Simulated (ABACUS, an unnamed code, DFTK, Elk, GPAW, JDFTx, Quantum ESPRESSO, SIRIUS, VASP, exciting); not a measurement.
MgO: programs and potentials compared

```xyz
2
Lattice="0.0000 2.0970 2.0970 2.0970 0.0000 2.0970 2.0970 2.0970 0.0000" Properties=species:S:1:pos:R:3 pbc="T T T"
Mg    0.0000    0.0000    0.0000
O     2.0970    2.0970    2.0970
```

The cell is a database's computed one, not the measured one.

Alike in all runs: task equation of state; functional PBE; k mesh 11 × 11 × 11; occupations fermi-dirac, width 0.05 eV; no spin polarisation; no spin-orbit coupling.

```json
{"program and potentials": "VASP, PBE PAW files Mg, O, 520 eV", "plane-wave cutoff (eV)": "520", "notes": "-", "equilibrium volume (Å³/atom)": "9.59", "bulk modulus (GPa)": "151.6"}
{"program and potentials": "Elk, all-electron APW+lo, large basis", "plane-wave cutoff (eV)": "-", "notes": "-", "equilibrium volume (Å³/atom)": "9.62", "bulk modulus (GPa)": "148.8"}
{"program and potentials": "JDFTx, PseudoDojo-SR-PBE-0.5-standard with smoothed tails", "plane-wave cutoff (eV)": "1143", "notes": "-", "equilibrium volume (Å³/atom)": "9.62", "bulk modulus (GPa)": "149.1"}
{"program and potentials": "GPAW, GPAW PAW data sets (gpaw-data 1.2.1)", "plane-wave cutoff (eV)": "800", "notes": "-", "equilibrium volume (Å³/atom)": "9.63", "bulk modulus (GPa)": "150.4"}
{"program and potentials": "exciting, all-electron LAPW+lo, shipped species files, valence relativity iora*", "plane-wave cutoff (eV)": "-", "notes": "-", "equilibrium volume (Å³/atom)": "9.64", "bulk modulus (GPa)": "147.7"}
{"program and potentials": "unnamed code, all-electron LAPW, scalar-relativistic", "plane-wave cutoff (eV)": "-", "notes": "-", "equilibrium volume (Å³/atom)": "9.63", "bulk modulus (GPa)": "149.0"}
{"program and potentials": "ABACUS, PseudoDojo NC SR 0.4.1 PBE standard, plane waves", "plane-wave cutoff (eV)": "1143", "notes": "-", "equilibrium volume (Å³/atom)": "9.62", "bulk modulus (GPa)": "149.0"}
{"program and potentials": "unnamed code, unnamed-code PAW (earlier soft set)", "plane-wave cutoff (eV)": "420", "notes": "-", "equilibrium volume (Å³/atom)": "9.63", "bulk modulus (GPa)": "150.0"}
{"program and potentials": "DFTK, PseudoDojo SR PBE 0.4.1 standard (PBE)", "plane-wave cutoff (eV)": "1143", "notes": "-", "equilibrium volume (Å³/atom)": "9.62", "bulk modulus (GPa)": "149.1"}
{"program and potentials": "JDFTx, PseudoDojo-SR-PBE-0.5-standard", "plane-wave cutoff (eV)": "1143", "notes": "-", "equilibrium volume (Å³/atom)": "9.62", "bulk modulus (GPa)": "149.1"}
{"program and potentials": "SIRIUS, all-electron FP-LAPW, apw+lo standard", "plane-wave cutoff (eV)": "-", "notes": "-", "equilibrium volume (Å³/atom)": "9.61", "bulk modulus (GPa)": "150.0"}
{"program and potentials": "Quantum ESPRESSO, SSSP 1.3 efficiency PBE", "plane-wave cutoff (eV)": "748", "notes": "-", "equilibrium volume (Å³/atom)": "9.59", "bulk modulus (GPa)": "153.2"}
```

The equilibrium volume spans 9.59 (VASP, PBE PAW files Mg, O, 520 eV) to 9.64 Å³/atom (exciting, all-electron LAPW+lo, shipped species files, valence relativity iora*), with all-electron results at 9.61 to 9.64. The bulk modulus spans 147.7 (exciting, all-electron LAPW+lo, shipped species files, valence relativity iora*) to 153.2 GPa (Quantum ESPRESSO, SSSP 1.3 efficiency PBE), with all-electron results at 147.7 to 150.0.

Differences between rows come from potentials, basis sets and numerical settings, since the functional is the same but for its coding. Runs on potential files found faulty are left out.

The programs agree closely on PBE MgO, and pseudised cores reproduce the all-electron equation of state well. The two smallest volumes, from VASP and Quantum ESPRESSO, go with the two largest bulk moduli, but this isn't a strict rule: GPAW and the soft unnamed-code PAW set give stiffer crystals than the runs at 9.62 Å³/atom despite their slightly larger volume. In the VASP run, a frozen Mg 2p shell may contribute to the small volume.

The stiffness itself reflects strong Coulomb attraction between doubly charged ions, balanced at short range by Pauli repulsion between their filled shells. Compared with experiment, PBE is known to make MgO too large and too soft. Since the all-electron runs share this bias, it comes mainly from the functional, which underbinds the lattice, and not from the potentials. Close agreement between programs therefore supports the numerical reliability of the PBE result, not its physical accuracy. Nor does it show that the potentials would transfer equally well to properties such as the band gap or defect energies.

Timing (inputs of 2 atoms): PBE equation of state in the unnamed code (2 runs), 6.2 to 43 s each on one thread. The hosts were shared with other jobs. The unnamed code was a development build. The version of Quantum ESPRESSO was 7.5.
